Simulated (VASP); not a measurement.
# HCl in VASP: one cell, several levels of theory, part 2 of 2

VASP 6.6.1, plane waves, PAW. Earlier steps stand in the parts before.

**3. r2SCAN**

INCAR

```
ENCUT = 520.000000
SIGMA = 0.010000
EDIFF = 1.00e-07
ALGO = Normal
METAGGA = R2SCAN
PREC = Accurate
IBRION = -1
ISIF = 2
ISMEAR = 0
NBANDS = 11
NELM = 120
NSW = 0
LASPH = .TRUE.
LCHARG = .TRUE.
LELF = .TRUE.
LWAVE = .FALSE.
LREAL = .FALSE.
```

KPOINTS

```
KPOINTS created by Atomic Simulation Environment
0
Gamma
10 10 10
0 0 0
```

KPOINTS_OPT

```
special points
9
Reciprocal
0.0000000000 0.0000000000 0.0000000000 1
0.5000000000 0.5000000000 -0.5000000000 1
0.3890460711 0.6109539289 -0.3890460711 1
-0.3890460711 0.3890460711 0.3890460711 1
0.3892167847 -0.3892167847 0.3892167847 1
0.6107832153 0.3892167847 -0.3892167847 1
0.0000000000 0.5000000000 0.0000000000 1
0.2500000000 0.2500000000 0.2500000000 1
0.5000000000 0.0000000000 0.0000000000 1
```

POSCAR

```
H  Cl
 1.0000000000000000
    -1.9180211651076016    1.9191982273273851    2.5718405445334764
     1.9180211651076016   -1.9191982273273851    2.5718405445334764
     1.9180211651076016    1.9191982273273851   -2.5718405445334764
 H   Cl
   1   1
Cartesian
  0.0000000000000000  0.0000000000000001  3.6462599278314265
  0.0000000000000001  0.0000000000000000  4.9334001287322513
```

The run is started by

```console
$ mpirun -np 1 vasp_std
```

Standard output, without the iteration lines:

```text
POSCAR found type information on POSCAR H Cl
 POSCAR found :  2 types and       2 ions
 -----------------------------------------------------------------------------
|                                                                             |
|                                                                             |
|     You enforced a specific xc type in the INCAR file but a different       |
|     I HOPE YOU KNOW WHAT YOU ARE DOING!                                     |
|                                                                             |
 -----------------------------------------------------------------------------

 LDA part: xc-table for (None), standard interpolation
 POSCAR, INCAR and KPOINTS ok, starting setup
 FFT: planning ... GRIDC
 FFT: planning ... GRID_SOFT
 FFT: planning ... GRID
 WAVECAR not read
 entering main loop
 Start KPOINTS_OPT (optional k-point list driver)
k-point batch [1-9\9]
```

OSZICAR:

```text
N       E                     dE             d eps       ncg     rms          rms(c)
DAV:   1     0.170382144667E+02    0.17038E+02   -0.33644E+03  3770   0.590E+02
DAV:   2    -0.112209899855E+02   -0.28259E+02   -0.27140E+02  4683   0.112E+02
DAV:   3    -0.126257662790E+02   -0.14048E+01   -0.14028E+01  4603   0.244E+01
DAV:   4    -0.126337259483E+02   -0.79597E-02   -0.79587E-02  4484   0.223E+00
DAV:   5    -0.126337995833E+02   -0.73635E-04   -0.73634E-04  4735   0.216E-01    0.783E+00
DAV:   6    -0.106027291560E+02    0.20311E+01   -0.38185E-01  4065   0.459E+00    0.540E+00
DAV:   7    -0.106092393084E+02   -0.65102E-02   -0.17343E-01  4004   0.236E+00    0.553E-01
DAV:   8    -0.106069188071E+02    0.23205E-02   -0.12851E-02  4515   0.680E-01    0.509E-01
DAV:   9    -0.106080132353E+02   -0.10944E-02   -0.19039E-03  4129   0.322E-01    0.163E-01
DAV:  10    -0.106080182935E+02   -0.50582E-05   -0.58629E-05  4551   0.624E-02    0.504E-02
DAV:  11    -0.106081000402E+02   -0.81747E-04   -0.83449E-05  4120   0.729E-02    0.804E-03
DAV:  12    -0.106081009940E+02   -0.95382E-06   -0.72991E-07  4792   0.732E-03    0.446E-03
DAV:  13    -0.106081014451E+02   -0.45109E-06   -0.34661E-07  4215   0.512E-03    0.117E-03
DAV:  14    -0.106081014144E+02    0.30651E-07   -0.31203E-09  3247   0.437E-04
   1 F= -.10608101E+02 E0= -.10608101E+02  d E =-.844354E-15
       N       E                     dE             ncg
DAV:   1     0.204491497543E+04   -0.27003E+04      198
DAV:   2     0.179379202074E+04   -0.25112E+03      241
DAV:   3     0.178074495566E+04   -0.13047E+02      259
DAV:   4     0.178069322763E+04   -0.51728E-01      245
DAV:   5     0.178069284630E+04   -0.38133E-03      258
DAV:   6     0.178069284234E+04   -0.39655E-05      257
DAV:   7     0.178069284229E+04   -0.50807E-07      277
```

OUTCAR, selected sections:

```text
k-points           NKPTS =    171   k-points in BZ     NKDIM =    171   number of bands    NBANDS=     11

   NELECT =       8.0000    total number of electrons

   dimension x,y,z NGX =    28 NGY =   28 NGZ =   28
   dimension x,y,z NGXF=    56 NGYF=   56 NGZF=   56

  energy-cutoff  :      520.00
  volume of cell :       37.87
      direct lattice vectors                 reciprocal lattice vectors
    -1.918021165  1.919198227  2.571840545     0.000000000  0.260525459  0.194413297
     1.918021165 -1.919198227  2.571840545     0.260685340  0.000000000  0.194413297
     1.918021165  1.919198227 -2.571840545     0.260685340  0.260525459  0.000000000

 k-points in reciprocal lattice and weights: KPOINTS created by Atomic Simulation Env
   0.00000000  0.00000000  0.00000000       0.001
   0.10000000 -0.00000000  0.00000000       0.004
   0.20000000 -0.00000000  0.00000000       0.004
   0.30000000  0.00000000  0.00000000       0.004
   0.40000000 -0.00000000  0.00000000       0.004
   0.50000000 -0.00000000  0.00000000       0.002
   0.00000000  0.10000000  0.00000000       0.004
   0.10000000  0.10000000  0.00000000       0.008
[... 163 more k-points ...]

 E-fermi :  -2.3366

 k-point     1 :       0.0000    0.0000    0.0000
  band No.  band energies     occupation
      1     -17.3420      2.00000
      2      -6.1888      2.00000
      3      -2.3861      2.00000
      4      -2.3844      2.00000
      5       3.5446      0.00000
      6       8.9062      0.00000
      7      10.3663      0.00000
      8      10.3742      0.00000
      9      11.9124      0.00000
     10      13.6644      0.00000
     11      15.7679      0.00000

 k-point     2 :       0.1000   -0.0000    0.0000
  band No.  band energies     occupation
      1     -17.3057      2.00000
      2      -6.2750      2.00000
      3      -2.5545      2.00000
      4      -2.4174      2.00000
      5       3.8442      0.00000
      6       8.7633      0.00000
      7      10.1933      0.00000
      8      10.4964      0.00000
      9      11.8429      0.00000
     10      13.3907      0.00000
     11      16.3423      0.00000

 k-point     3 :       0.2000   -0.0000    0.0000
  band No.  band energies     occupation
      1     -17.2082      2.00000
      2      -6.5129      2.00000
      3      -2.9153      2.00000
      4      -2.5016      2.00000
      5       4.5312      0.00000
      6       8.3939      0.00000
      7       9.7870      0.00000
      8      10.6528      0.00000
      9      12.1553      0.00000
     10      13.2101      0.00000
     11      15.4367      0.00000

 k-point     4 :       0.3000    0.0000    0.0000
  band No.  band energies     occupation
      1     -17.0823      2.00000
      2      -6.8277      2.00000
      3      -3.2502      2.00000
      4      -2.6015      2.00000
      5       5.1897      0.00000
      6       7.9294      0.00000
      7       9.6396      0.00000
      8      10.4992      0.00000
      9      12.9206      0.00000
     10      13.8463      0.00000
     11      14.7839      0.00000

 k-point     5 :       0.4000   -0.0000    0.0000
  band No.  band energies     occupation
      1     -16.9757      2.00000
      2      -7.0962      2.00000
      3      -3.4605      2.00000
      4      -2.6793      2.00000
      5       5.5519      0.00000
      6       7.5535      0.00000
      7       9.8162      0.00000
      8      10.2395      0.00000
      9      13.8120      0.00000
     10      14.8229      0.00000
     11      15.0656      0.00000

 k-point     6 :       0.5000   -0.0000    0.0000
  band No.  band energies     occupation
      1     -16.9338      2.00000
      2      -7.2014      2.00000
      3      -3.5300      2.00000
      4      -2.7084      2.00000
      5       5.6494      0.00000
      6       7.4127      0.00000
      7       9.9364      0.00000
      8      10.1312      0.00000
      9      14.3066      0.00000
     10      15.0961      0.00000
     11      15.8963      0.00000

 k-point     7 :       0.0000    0.1000    0.0000
  band No.  band energies     occupation
      1     -17.3057      2.00000
      2      -6.2750      2.00000
      3      -2.5531      2.00000
      4      -2.4191      2.00000
      5       3.8443      0.00000
      6       8.7636      0.00000
      7      10.1993      0.00000
      8      10.4888      0.00000
      9      11.8437      0.00000
     10      13.3890      0.00000
     11      16.3413      0.00000

 k-point     8 :       0.1000    0.1000    0.0000
  band No.  band energies     occupation
      1     -17.2453      2.00000
      2      -6.4487      2.00000
      3      -2.6748      2.00000
      4      -2.5374      2.00000
      5       4.3262      0.00000
      6       8.4151      0.00000
      7       9.9266      0.00000
      8      10.6865      0.00000
      9      11.7218      0.00000
     10      13.3973      0.00000
     11      16.2868      0.00000

 k-point     9 :       0.2000    0.1000    0.0000
  band No.  band energies     occupation
      1     -17.1363      2.00000
      2      -6.7210      2.00000
      3      -2.9647      2.00000
      4      -2.6733      2.00000
      5       5.0441      0.00000
      6       8.0292      0.00000
      7       9.5524      0.00000
      8      10.5200      0.00000
      9      12.1636      0.00000
     10      13.8281      0.00000
     11      15.7462      0.00000

 k-point    10 :       0.3000    0.1000    0.0000
  band No.  band energies     occupation
      1     -17.0172      2.00000
      2      -6.9975      2.00000
      3      -3.2701      2.00000
      4      -2.7750      2.00000
      5       5.5730      0.00000
      6       7.7168      0.00000
      7       9.5235      0.00000
      8      10.1741      0.00000
      9      13.0118      0.00000
     10      14.8084      0.00000
     11      15.4953      0.00000

 k-point    11 :       0.4000    0.1000    0.0000
  band No.  band energies     occupation
      1     -16.9353      2.00000
      2      -7.1682      2.00000
      3      -3.4884      2.00000
      4      -2.8252      2.00000
      5       5.7161      0.00000
      6       7.5585      0.00000
      7       9.6175      0.00000
      8      10.2001      0.00000
      9      13.9044      0.00000
     10      15.3524      0.00000
     11      16.1304      0.00000

 k-point    12 :       0.5000    0.1000    0.0000
  band No.  band energies     occupation
      1     -16.9265      2.00000
      2      -7.1563      2.00000
      3      -3.5815      2.00000
      4      -2.8097      2.00000
      5       5.6140      0.00000
      6       7.6227      0.00000
      7       9.6989      0.00000
      8      10.2868      0.00000
      9      14.0546      0.00000
     10      15.5018      0.00000
     11      16.0241      0.00000

 k-point    13 :      -0.4000    0.1000   -0.0000
  band No.  band energies     occupation
      1     -16.9946      2.00000
      2      -6.9608      2.00000
      3      -3.5290      2.00000
      4      -2.7327      2.00000
      5       5.3622      0.00000
      6       7.9255      0.00000
      7       9.7775      0.00000
      8      10.1706      0.00000
      9      13.5569      0.00000
     10      14.4664      0.00000
     11      15.5655      0.00000

 k-point    14 :      -0.3000    0.1000    0.0000
  band No.  band energies     occupation
      1     -17.1095      2.00000
      2      -6.6652      2.00000
      3      -3.3180      2.00000
      4      -2.6194      2.00000
      5       4.9213      0.00000
      6       8.4002      0.00000
      7       9.4520      0.00000
      8      10.5911      0.00000
      9      12.9028      0.00000
     10      13.2328      0.00000
     11      15.7203      0.00000

 k-point    15 :      -0.2000    0.1000   -0.0000
  band No.  band energies     occupation
      1     -17.2244      2.00000
      2      -6.3962      2.00000
      3      -2.9776      2.00000
      4      -2.5101      2.00000
      5       4.3338      0.00000
      6       8.8121      0.00000
      7       9.4964      0.00000
      8      10.8863      0.00000
      9      12.3366      0.00000
     10      12.6640      0.00000
     11      16.5394      0.00000

 k-point    16 :      -0.1000    0.1000   -0.0000
  band No.  band energies     occupation
      1     -17.2979      2.00000
      2      -6.2536      2.00000
      3      -2.6488      2.00000
      4      -2.4392      2.00000
      5       3.8706      0.00000
      6       8.9280      0.00000
      7       9.8819      0.00000
      8      10.6712      0.00000
      9      12.0837      0.00000
     10      13.0134      0.00000
     11      16.6189      0.00000

[... the tables of k-points 17 to 171 left out ...]

  Total        0.0995776      0.0977294     -0.0448273      0.0000000      0.0000000      0.0000000
  in kB        4.2130340      4.1348377     -1.8966010      0.0000000      0.0000000      0.0000000
  external PRESSURE =       2.1504236 kB  Pullay stress =       0.0000000 kB

 POSITION                                       TOTAL-FORCE (eV/Angst)
 -----------------------------------------------------------------------------------
      0.00000      0.00000      3.64626        -0.000000      0.000000      0.124197
      0.00000      0.00000      4.93340         0.000000     -0.000000     -0.124197
 -----------------------------------------------------------------------------------
    total drift:                               -0.000001     -0.000001     -0.001171

  FREE ENERGIE OF THE ION-ELECTRON SYSTEM (eV)
  ---------------------------------------------------
  free  energy   TOTEN  =       -10.6081014144 eV

  energy  without entropy=      -10.6081014144  energy(sigma->0) =      -10.60810141
```

Wall time 3.5 min (1 MPI rank of Intel Xeon Platinum 8488C, shared host); peak memory 0.24 GiB.

The levels at the points of KPOINTS_OPT are read from vasprun.xml.

Levels at the named points, in eV from the top of band v (v: the last filled band by count, c: the next):

```
point    v−1      v     c    c+1
    Γ   0.00   0.00  5.93  11.29
    X  -0.86  -0.85  5.94  10.34
  F_2  -1.23  -0.72  6.48  10.96
  Σ_0  -1.23  -0.72  6.48  10.96
  Y_0  -1.23  -0.72  6.48  10.96
  U_0  -1.23  -0.72  6.48  10.96
    R  -1.15  -0.33  8.03   9.79
```

Gap with r2SCAN: 5.93 eV, direct (Γ). The pressure is 0.22 GPa, and the largest force is 0.124 eV/Å, on atom 1 (H).

The maps below are laid out on this run's own conventional cell (a, b, c = 3.836, 3.838, 5.144 Å).

Density in a lattice plane of the grid's cell (edges 3.84 and 5.14 Å, at 0.000 of the third edge), which holds H and Cl.

Ten even steps from '0' (0.01 e/Å³) to '9' (1.88 e/Å³):
```
048852100000125884
568641000000014686
997421000000012479
985310000000001358
973100000000000137
752100000000000125
321000000000000012
000000000000000000
000000000000000000
000000000000000000
000000000000000000
000000000000000000
000000000000000000
000000000000000000
000000000000000000
000000000000000000
221100000000000112
554310000000001345
787531000000013578
369842000000024896
```
Columns run along the first of these edges and rows up along the second, over one cell in 18 and 20 even steps from the bottom left corner. Atoms in the plane (fractional): H at (0.00, 0.71), Cl at (0.00, 0.96).

ELF in the same plane.

Ten even steps from ' ' (0.00) to '@' (0.99):
```
::==##%%@@%%##==      ==##%%@@%%##==
--++##%%%%%%**--      --**%%%%%%##++
##########**++::      ::++**########
@@@@%%##**==--..      ..--==**##%%@@
@@@@@@##++--..          ..--++##@@@@
@@@@@@##==..              ..==##@@@@
@@@@@@**::                  ::**@@@@
@@%%**::                      ::**%%
==--..                          ..--
                                    
                                    
                                    
                                    
                                    
......                          ....
======--::..              ..::--====
########**==::          ::==**######
%%%%%%%%%%##++..      ..++##%%%%%%%%
##%%%%@@@@%%**--      --**%%@@@@%%%%
==**%%@@@@%%##==      ==##%%@@@@%%**
```
Columns run along the first of these edges and rows up along the second, over one cell in 18 and 20 even steps from the bottom left corner. Atoms in the plane (fractional): H at (0.00, 0.71), Cl at (0.00, 0.96).

Both are smooth fields of the valence electrons: close to the nuclei they are not physical.

The highest ELF values outside the cores: 1.00 at H; 0.92 beside Cl, off the lines to its neighbours, 0.8 Å from Cl.

**4. What came out**

The summary covers parts 1 to 2.

```
 level  gap (eV)  pressure (GPa)  largest force (eV/Å)
   PBE      5.29            1.52                 0.100
r2SCAN      5.93            0.22                 0.124
```

The gap spans 5.29 eV (PBE) to 5.93 eV (r2SCAN). At this one volume the pressure spans 0.2 GPa (r2SCAN) to 1.5 GPa (PBE): PBE wants the largest cell and r2SCAN the smallest. Forces up to 0.12 eV/Å (r2SCAN) show atoms off their equilibrium places at that level; the least is 0.100 eV/Å (PBE).
